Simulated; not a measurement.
# Cs2SbBr6: one candidate structure

Where does Cs2SbBr6 go from the start given, structure listed in a database for this formula (Fm-3m, No. 225)?

Method: DFT PBE, scalar-relativistic, plane waves, PAW.

1 further run of the same task is left out (it didn't finish).

### 1 The starting structure

The structure is cubic, space group Fm-3m (No. 225). Conventional cell: a = 10.979 Å, b = 10.979 Å, c = 10.979 Å, α = 90.00°, β = 90.00°, γ = 90.00°. Cs (site symmetry -43m) has 12 Br at 3.88 Å in its first shell of neighbours. Sb (site symmetry m-3m) has 6 Br at 2.70 Å in its first shell of neighbours. Around Br (site symmetry 4mm) lie 1 Sb at 2.70 Å and 4 Cs at 3.88 Å.

Structure file:

```cif
data_structure
_symmetry_space_group_name_H-M 'P 1'
_symmetry_Int_Tables_number 1
_cell_length_a 7.7632
_cell_length_b 7.7632
_cell_length_c 7.7632
_cell_angle_alpha 60.000
_cell_angle_beta 60.000
_cell_angle_gamma 60.000
_cell_volume 330.83
loop_
_atom_site_label
_atom_site_type_symbol
_atom_site_fract_x
_atom_site_fract_y
_atom_site_fract_z
_atom_site_occupancy
Cs1 Cs 0.75000 0.75000 0.75000 1
Cs2 Cs 0.25000 0.25000 0.25000 1
Sb1 Sb 0.50000 0.50000 0.50000 1
Br1 Br 0.25446 0.25446 0.74554 1
Br2 Br 0.74554 0.74554 0.25446 1
Br3 Br 0.74554 0.25446 0.74554 1
Br4 Br 0.25446 0.74554 0.25446 1
Br5 Br 0.74554 0.25446 0.25446 1
Br6 Br 0.25446 0.74554 0.74554 1
```

### 2 Probe: one point at the start

Input file input.yaml:

```yaml
crystal:
  lattice:
    - [0.0, 5.48940287, 5.48940287]
    - [5.48940287, 0.0, 5.48940287]
    - [5.48940287, 5.48940287, 0.0]
  atoms:
    - { symbol: Cs, position: [0.75, 0.75, 0.75] }
    - { symbol: Cs, position: [0.25, 0.25, 0.25] }
    - { symbol: Sb, position: [0.5, 0.5, 0.5] }
    - { symbol: Br, position: [0.25445906, 0.25445906, 0.74554094] }
    - { symbol: Br, position: [0.74554094, 0.74554094, 0.25445906] }
    - { symbol: Br, position: [0.74554094, 0.25445906, 0.74554094] }
    - { symbol: Br, position: [0.25445906, 0.74554094, 0.25445906] }
    - { symbol: Br, position: [0.74554094, 0.25445906, 0.25445906] }
    - { symbol: Br, position: [0.25445906, 0.74554094, 0.74554094] }
basis:
  ecutwfc: 420
kpoints:
  mp_grid: { grid: [4, 4, 4] }
hamiltonian:
  xc: pbe
scf:
  occupations: { method: gaussian, width: 0.1 }
  lower_state_search: "off"
output:
  forces: true
  stress: true
  eigenvalues: true
```

On the command line:

```
dft run input.yaml --threads 1 --pin off --max-ram 2560MiB --backend cpu --events-out ev --progress --plain --runs-dir out
```

Log, cut to the lines that bear on the results:

```text
Warning: RAYON_NUM_THREADS=1 ignored (pool sized by the plan → 1); use --threads N
[...]
Pseudopotentials: kind: paw
Pseudopotential: Cs, paw, valence charge 9, recommended cutoff 420 eV (normal), Cs.paw
Pseudopotential: Sb, paw, valence charge 15, recommended cutoff 420 eV (normal), Sb.paw
Pseudopotential: Br, paw, valence charge 7, recommended cutoff 420 eV (normal), Br.paw
Functional definition: PBE
[...]
Crystal: 9 atoms, lattice volume = 330.830 Å³
Basis set: ecut = 420 eV, 6423 PW (Γ), exchange–correlation on 108×108×108 points (8 copies of the dense FFT grid, shifted against one another)
Bands: 47, of which v1, the nominal top of the filled ones, is band 38 counted from 1 (37 counted from 0)
[...]
Entropy (-TS):   -0.024364 eV (-2.707 meV/atom)
Fermi energy:    3.564040 eV
[...]
--- Forces (eV/Å), atoms counted from 1 ---
  atom   1  Cs    -0.00000000    -0.00000000     0.00000000
  atom   2  Cs     0.00000000     0.00000000    -0.00000000
  atom   3  Sb    -0.00000000     0.00000000    -0.00000000
  atom   4  Br    -0.00000000     0.00000000    -0.14149852
  atom   5  Br     0.00000000     0.00000000     0.14149852
  atom   6  Br     0.00000000     0.14149852     0.00000000
  atom   7  Br    -0.00000000    -0.14149852    -0.00000000
  atom   8  Br    -0.14149852     0.00000000    -0.00000000
[...]
--- Stress (GPa, compression-positive) ---
        1.020774       0.000000       0.000000
       -0.000000       1.020774       0.000000
       -0.000000       0.000000       1.020774
  P = ⅓ Tr σ = 1.0208 GPa (10.208 kbar)
--- Band table (eV; the first three rows and the last of 8) ---
[...]
```

Run time: 9.5 s. Hardware: 1 thread of Intel Xeon Platinum 8259CL at 2.50GHz (Skylake/Cascade Lake), shared host; peak memory 0.65 GiB.

From the probe: pressure 1.0 GPa, largest force 0.14 eV/Å, gap on this mesh none (metal). By this gap the next run takes a mesh of 6×6×6.

(Part 1 of 3 ends here.)
